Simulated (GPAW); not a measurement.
# MnSe (F-43m) in GPAW: equation of state with LDA

Aim: the equation of state of MnSe with LDA.

All numbers are computed with GPAW 26.7.0; they aren't measurements. Logs are shortened: lines on timing, memory, paths and dates and some standing lists are left out, and cuts for length are marked. The log counts tension as positive stress, the text compression.

## Step 1: The structure

It takes space group F-43m (No. 216, cubic). The conventional cell has a = 5.820 Å, b = 5.820 Å, c = 5.820 Å, α = 90.00°, β = 90.00°, γ = 90.00°. Se (site symmetry -43m) is surrounded by 4 Mn at 2.52 Å. Mn (site symmetry -43m) has 4 Se at 2.52 Å as nearest neighbours.

## Step 2: Equation of state, LDA, collinear spin, ferromagnetic start

The input, run.py:

```python
from ase import Atoms
from ase.eos import EquationOfState
from ase.io import Trajectory
from ase.units import GPa
from gpaw import GPAW, PW

atoms = Atoms(['Se', 'Mn'],
              cell=[[0.0, 2.91, 2.91],
                    [2.91, 0.0, 2.91],
                    [2.91, 2.91, 0.0]],
              scaled_positions=[[0.75, 0.75, 0.75],
                                [0.0, 0.0, 0.0]],
              pbc=True)
atoms.set_initial_magnetic_moments([0.0, 4.0])

traj = Trajectory('eos.traj', 'w')
volumes, energies = [], []
for x in [0.94, 0.96, 0.98, 1.0, 1.02, 1.04, 1.06]:
    a = atoms.copy()
    a.set_cell(atoms.cell * x**(1 / 3), scale_atoms=True)
    calc = GPAW(mode=PW(600),
                xc='LDA',
                kpts={'size': (8, 8, 8), 'gamma': True},
                occupations={'name': 'fermi-dirac', 'width': 0.05},
                nbands=21,
                convergence={'density': 1e-05, 'energy': 1e-05},
                maxiter=150,
                txt=f'eos-{x:.2f}.txt')
    a.calc = calc
    energies.append(a.get_potential_energy(force_consistent=True))
    volumes.append(a.get_volume())
    p = -a.get_stress()[:3].mean() / GPa
    calc.write(f'eos-{x:.2f}.gpw')
    traj.write(a)
    print(f'{x:.2f} {volumes[-1]:10.4f} A^3 {energies[-1]:14.6f} eV {p:9.3f} GPa', flush=True)

v0, e0, B = EquationOfState(volumes, energies, eos='birchmurnaghan').fit()
print(f'V0 = {v0:.4f} A^3, E0 = {e0:.6f} eV, B0 = {B / GPa:.2f} GPa')
```

Potentials or basis: the program's PAW data sets (release 1.2.1) made for this functional, pw.

Command:

```console
$ OMP_NUM_THREADS=1 python run.py
```

The log of the run:

```text
__  _  _
 | _ |_)|_||  |
 |__||  | ||/\| - 26.7.0

Input parameters:
  mode=PW(ecut=600.0),
  convergence={'density': 1e-05, 'energy': 1e-05},
  kpts=MonkhorstPack(size=(8, 8, 8), gamma=True),
  maxiter=150,
  nbands=21,
  occupations=Occupations(name='fermi-dirac', width=0.05),
  xc=XC(name='LDA')

Diagonalizing LCAO Hamiltonian
Converting LCAO to pw mode

                    Se

       Mn

Atoms  # Å, Bohr magnetons
|   | symbol |        x |        y |        z |    initial magnetic moments |
|---|--------|----------|----------|----------|-----------------------------|
| 0 |     Se | 4.275893 | 4.275893 | 4.275893 | ( 0.0000,  0.0000,  0.0000) |
| 1 |     Mn | 0.000000 | 0.000000 | 0.000000 | ( 0.0000,  0.0000,  4.0000) |

Unit cell  # Å
| periodic |        x |        y |        z |  lengths |    angles |
|----------|----------|----------|----------|----------|-----------|
|      yes | 0.000000 | 2.850596 | 2.850596 | 4.031351 | 60.000000 |
|      yes | 2.850596 | 0.000000 | 2.850596 | 4.031351 | 60.000000 |
|      yes | 2.850596 | 2.850596 | 0.000000 | 4.031351 | 60.000000 |

Number of symmetries: 24
Symmetry operations  # r_c * U_cc + t_c -> r_c
|    | kind |            matrix            |
|----|------|------------------------------|
|  0 |  E   |  1, 0, 0,  0, 1, 0,  0, 0, 1 |
|  1 |  σ   |  1, 0, 0,  0, 0, 1,  0, 1, 0 |
|  2 |  σ   |  1, 0,-1,  0, 1,-1,  0, 0,-1 |
|  3 |  C3  |  1, 0,-1,  0, 0,-1,  0, 1,-1 |
|  4 |  C3  |  1,-1, 0,  0,-1, 1,  0,-1, 0 |
|  5 |  σ   |  1,-1, 0,  0,-1, 0,  0,-1, 1 |
|  6 |  σ   |  0, 1, 0,  1, 0, 0,  0, 0, 1 |
|  7 |  C3  |  0, 1, 0,  0, 0, 1,  1, 0, 0 |
|  8 |  C2  |  0, 1,-1,  1, 0,-1,  0, 0,-1 |
|  9 |  S4  |  0, 1,-1,  0, 0,-1,  1, 0,-1 |
| 10 |  C3  |  0, 0, 1,  1, 0, 0,  0, 1, 0 |
| 11 |  σ   |  0, 0, 1,  0, 1, 0,  1, 0, 0 |
| 12 |  S4  |  0, 0,-1,  1, 0,-1,  0, 1,-1 |
| 13 |  C3  |  0, 0,-1,  0, 1,-1,  1, 0,-1 |
| 14 |  S4  |  0,-1, 1,  1,-1, 0,  0,-1, 0 |
| 15 |  C2  |  0,-1, 1,  0,-1, 0,  1,-1, 0 |
| 16 |  C3  |  0,-1, 0,  1,-1, 0,  0,-1, 1 |
| 17 |  S4  |  0,-1, 0,  0,-1, 1,  1,-1, 0 |
| 18 |  S4  | -1, 1, 0, -1, 0, 1, -1, 0, 0 |
| 19 |  C3  | -1, 1, 0, -1, 0, 0, -1, 0, 1 |
| 20 |  C3  | -1, 0, 1, -1, 1, 0, -1, 0, 0 |
| 21 |  S4  | -1, 0, 1, -1, 0, 0, -1, 1, 0 |
| 22 |  σ   | -1, 0, 0, -1, 1, 0, -1, 0, 1 |
| 23 |  C2  | -1, 0, 0, -1, 0, 1, -1, 1, 0 |

BZ-sampling:
  Number of BZ points: 512
  Number of IBZ points: 29

  Monkhorst-Pack size: [8, 8, 8]
  Monkhorst-Pack shift: [0.0625, 0.0625, 0.0625]

K-points  # in reciprocal-cell coordinates
|     |                                coordinates |     weight |
|-----|--------------------------------------------|------------|
|   0 | (  0.00000000,   0.00000000,   0.00000000) | 0.00195312 |
|   1 | (  0.12500000,   0.12500000,   0.00000000) | 0.01171875 |
|   2 | (  0.12500000,   0.12500000,   0.12500000) | 0.01562500 |
|   3 | (  0.25000000,   0.12500000,   0.12500000) | 0.02343750 |
|   4 | (  0.25000000,   0.25000000,   0.00000000) | 0.01171875 |
|   5 | (  0.25000000,   0.25000000,   0.12500000) | 0.04687500 |
|   6 | (  0.25000000,   0.25000000,   0.25000000) | 0.01562500 |
|   7 | (  0.37500000,   0.25000000,  -0.37500000) | 0.04687500 |
|   8 | (  0.37500000,   0.25000000,   0.12500000) | 0.04687500 |
|   9 | (  0.37500000,   0.25000000,   0.25000000) | 0.04687500 |
| ... |                                            |            |
|  28 | (  0.50000000,   0.50000000,   0.50000000) | 0.00781250 |

Plane wave coefficients: 1572
Cutoff: 600.0 eV

Spin-components: 2 (collinear spins)
Bands:           21
Projectors:      11
Spin-degeneracy: 1
Datatype:        complex128

Parallelization:
  kpt:    1
  domain: 1
  band:   1

Density:
  Valence electrons: 21.0
  Components: 2
  Grid points: [24 24 24]
  Charge: 0.0  # |e|

Potential:
  Grid points: [24 24 24]

species:
  Se:
    name:    Selenium
    Z:       34.0
    valence: 6
    core:    28
    charge:  0.0  # [|e|]
    compensation charges:
      type: gauss
      rc: 0.27  # [Å]
      lmax: 2
    cutoffs:
      filter: 1.77  # [Å]
      core: 2.67  # [Å]
    projectors
    | kind |    occ | energy [eV] | rcut [Å] |
    |------|--------|-------------|----------|
    |   4s |  2.000 |     -17.472 |    0.847 |
    |   4p |  4.000 |      -6.656 |    1.005 |
    |    s |        |       9.739 |    0.847 |
    |    p |        |      20.555 |    1.005 |
    |    d |        |       0.000 |    0.847 |

    Using partial waves for Se as LCAO basis

  Mn:
    name:    Manganese
    Z:       25.0
    valence: 15
    core:    10
    charge:  0.0  # [|e|]
    compensation charges:
      type: gauss
      rc: 0.38  # [Å]
      lmax: 2
    cutoffs:
      filter: 2.14  # [Å]
      core: 0.86  # [Å]
    projectors
    | kind |    occ | energy [eV] | rcut [Å] |
    |------|--------|-------------|----------|
    |   3s |  2.000 |     -85.387 |    1.275 |
    |   4s |  2.000 |      -5.282 |    1.275 |
    |   3p |  6.000 |     -54.493 |    1.281 |
    |   4p |  0.000 |      -1.471 |    1.281 |
    |   3d |  5.000 |      -7.009 |    1.138 |
    |    d |        |      20.203 |    1.138 |

    Using partial waves for Mn as LCAO basis

Reference energy: -97472.645615  # eV

eigensolver:
  PPCG
  Converge bands: occupied
  niter=2

density mixing:
  MSR1-Mixer
  Pratt-step length: 0.05
  Maximum mixing coefficient: 0.75
  Old densities: 10
  SVD Regularization: 0.005
  Good broyden scale: 1.0
  Trust region scale: 1.0
  Backstep threshold: 4.0
  History deletion threshold: 6.0
  Fourier metric: weight=20.0, sigma=0.015

occupation numbers:
  Fermi-Dirac:
    width: 0.0500  # eV

poisson solver:
  ecut: 4800.0  # eV

xc functional:
  name: None

convergence criteria:
- Maximum integral of absolute [dens]ity change: 1e-05 electrons / valence electron
- Maximum [total energy] change in last 3 cyles: 1e-05 eV / valence electron
- Maximum integral of absolute [eigenst]ate change: 4e-08 eV^2 / valence electron
maximum number of iterations: 150

SCF iterations
|iter     | |      energy | eigst |  dens |  magmom |
|---------|-|-------------|-------|-------|---------|
|iter:   1| |  -14.970490 | +0.02 |       |  +4.0037|
|iter:   2| |  -14.912634 | -2.14 | -1.16 |  +4.0173|
|iter:   3| |  -14.819662 | -2.56 | -1.19 |  +4.2251|
|iter:   4| |  -14.818978 | -3.07 | -1.51 |  +4.3918|
|iter:   5| |  -14.822205 | -4.04 | -2.01 |  +4.4837|
|iter:   6| |  -14.822554 | -5.05 | -2.56 |  +4.5144|
|iter:   7| |  -14.822734 | -6.08 | -2.92 |  +4.5392|
|iter:   8| |  -14.822724c| -6.49 | -3.37 |  +4.5415|
|iter:   9| |  -14.822736c| -7.49c| -3.85 |  +4.5446|
|iter:  10| |  -14.822735c| -8.11c| -4.49 |  +4.5442|
|iter:  11| |  -14.822734c| -8.53c| -4.97 |  +4.5441|
|iter:  12| |  -14.822734c| -9.11c| -5.76c|  +4.5441|

Converged in 12 steps
Energy contributions relative to reference atoms: (reference = -97472.645615)

Energy contributions:
  Kinetic:          18.886161
  Coulomb:         -16.492019
  Zero:              0.118114
  External:          0.000000
  Xc:              -17.328321
  Entropy:          -0.013338
  Spinorbit:         0.000000
  ----------------------------
  Free energy:     -14.829403
  Extrapolated:    -14.822734

dipole moment: (-9.115614, -9.115614, -9.115614)  # |e|*Ang

Total magnetic moment: (0.000000, 0.000000, 4.544091)

Local magnetic moments
|        x |        y |        z |
|----------|----------|----------|
| 0.000000 | 0.000000 | 0.039204 |  # Se   0
| 0.000000 | 0.000000 | 3.946745 |  # Mn   1

Fermi level: 4.888
Eigenvalues  # (at kpt = [0.000, 0.000, 0.000])
| band index |      eig [eV] | occ [0-1] |      eig [eV] | occ [0-1] |
|------------|---------------|-----------|---------------|-----------|
|          0 |       -75.871 |     1.000 |       -71.690 |     1.000 |
|          1 |       -45.028 |     1.000 |       -40.965 |     1.000 |
|          2 |       -45.028 |     1.000 |       -40.965 |     1.000 |
|          3 |       -45.028 |     1.000 |       -40.965 |     1.000 |
|          4 |        -9.267 |     1.000 |        -8.998 |     1.000 |
|          5 |         0.379 |     1.000 |         1.868 |     1.000 |
|          6 |         0.379 |     1.000 |         1.868 |     1.000 |
|          7 |         0.379 |     1.000 |         1.868 |     1.000 |
|          8 |         2.074 |     1.000 |         5.530 |     0.000 |
|          9 |         2.074 |     1.000 |         5.530 |     0.000 |
|         10 |         5.792 |     0.000 |         6.602 |     0.000 |
|         11 |         5.792 |     0.000 |         8.123 |     0.000 |
|         12 |         5.792 |     0.000 |         8.123 |     0.000 |
|         13 |         5.916 |     0.000 |         8.123 |     0.000 |
|         14 |        10.697 |     0.000 |        11.576 |     0.000 |
|         15 |        10.697 |     0.000 |        11.576 |     0.000 |
|         16 |        10.697 |     0.000 |        11.576 |     0.000 |
|        ... |               |           |               |           |
|         20 |        16.903 |     0.000 |        17.628 |     0.000 |

No gap
No difference between direct/indirect transitions

Stress tensor  # eV/Ang^3
|        x |        y |        z |
|----------|----------|----------|
| 0.008263 | 0.000000 | 0.000000 |
| 0.000000 | 0.008263 | 0.000000 |
| 0.000000 | 0.000000 | 0.008263 |

# Writing to eos-0.94.gpw (mode='')
```

Run time: 3.8 min. Hardware: 1 thread of Arm Neoverse V2, shared host; peak memory 0.29 GiB.

Results:

```
Equilibrium volume : 22.07 Å³/atom (rough: see the caveat)
Bulk modulus       : 26 GPa (rough)
```

Energy against volume, from the lowest point:
```csv
volume (Å³/atom),energy (meV/atom)
23.164,0.00
23.656,5.07
24.149,12.23
24.642,21.34
25.135,32.23
25.628,45.01
26.121,59.78
```

Caveat: the fit is doubtful: noisy points or a state that changes with volume; the minimum lies near or beyond the end of the volumes run.
